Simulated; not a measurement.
# Equilibrium volume of NaI by functional

Space group Fm-3m (No. 225). a = 6.473 Å, b = 6.473 Å, c = 6.473 Å, α = 90.00°, β = 90.00°, γ = 90.00°
```tsv
atom	site	symmetry	x	y	z
Na	4a	m-3m	0.0000	0.0000	0.0000
I	4b	m-3m	0.5000	0.0000	0.0000
```

The runs use the primitive cell with vectors (0.000, 3.236, 3.236), (3.236, 0.000, 3.236), (3.236, 3.236, 0.000) Å, to which the k mesh refers.

The cell is COD entry 9008681, as deposited and not checked against the literature; nothing was relaxed.

Spin–orbit coupling is left out, though it moves levels of the heavy atoms by tenths of an eV or more.

All-electron LAPW, scalar-relativistic.

The runs use a Γ-centred 7×7×7 k mesh, Fermi–Dirac smearing of 0.01 eV, basis error target 1 meV/atom, no spin polarisation.

With PBE, a Birch–Murnaghan fit over five volumes gives V0 = 34.82 Å³/atom, B0 = 15.1 GPa and B0′ = 4.68. At the listed cell (33.90 Å³/atom) the functionals give these pressures:

```csv
functional,P (GPa)
PBE,0.43
LDA,-1.63
PBEsol,-0.50
r²SCAN,-0.10
```

Taking the stiffness at this cell, B = B0 + B0′P = 17.1 GPa, to hold for all functionals, estimate each one's zero-pressure volume for this shape.

Murnaghan's form from the cell, V0 = V (1 − B0′P/B)^(−1/B0′), gives PBEsol 32.98, r²SCAN 33.71 Å³/atom, against 34.82 for PBE; in length, PBEsol -1.8 %, r²SCAN -1.1 % from PBE. Each functional's own stiffness differs, by 20 to 30 % at times, and the shifts of volume are uncertain by as much. LDA lies too far from zero pressure for this estimate.

Timing: 8 timed runs behind this (inputs of 2 atoms) took 1.8 to 6.9 s of wall time each (median 2.6 s), on one thread (processor not recorded). The program was a development build.
